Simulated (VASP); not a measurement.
A run of VASP 6.6.1 is set up as follows.

INCAR

```
PREC     = Accurate       # precision mode
ENCUT    = 520            # plane-wave cutoff, eV
EDIFF    = 1E-7           # SCF threshold, eV
ISMEAR   = 0              # smearing method
SIGMA    = 0.1            # smearing width, eV
LREAL    = False          # projectors in reciprocal space
LASPH    = True           # aspherical terms in the spheres
NELM     = 100            # most SCF steps
ALGO     = Fast           # electronic algorithm
ISIF     = 2              # what is computed and relaxed
LWAVE    = False          # write WAVECAR
LCHARG   = False          # write CHGCAR
GGA      = PE             # functional
NBANDS   = 12             # bands
```

Contents of KPOINTS:

```
Automatic mesh
0
Gamma
  16 16 20
```

POSCAR

```
LiO
1.0
    2.8277613707      0.0000000000      0.0000000000
    0.0000000000      2.8277613707      0.0000000000
    0.0000000000      0.0000000000      2.1285775829
Li O
1 1
Direct
    0.0000000000      0.0000000000      0.0000000000
    0.5000000000      0.5000000000      0.5000000000
```

Potentials or basis: VASP PAW PBE potentials, release 64 (Li_sv, O).

The run is started by

```bash
$ cat potpaw_PBE.64/Li_sv/POTCAR potpaw_PBE.64/O/POTCAR > POTCAR
$ mpirun -np 1 vasp_std > vasp.out
```

(1) Estimate the band gap on the k mesh.

Answers

(1) none (metal or under the smearing width).

Caveat: an odd number of electrons without spin polarisation forces a metal; a magnetic or distorted state may lie lower.

Time and hardware: the PBE single point behind this (2 atoms in its input) took 31 s of wall time on one MPI rank of Intel Xeon 6975P-C (Granite Rapids). The host was shared with other jobs, which can slow a run.
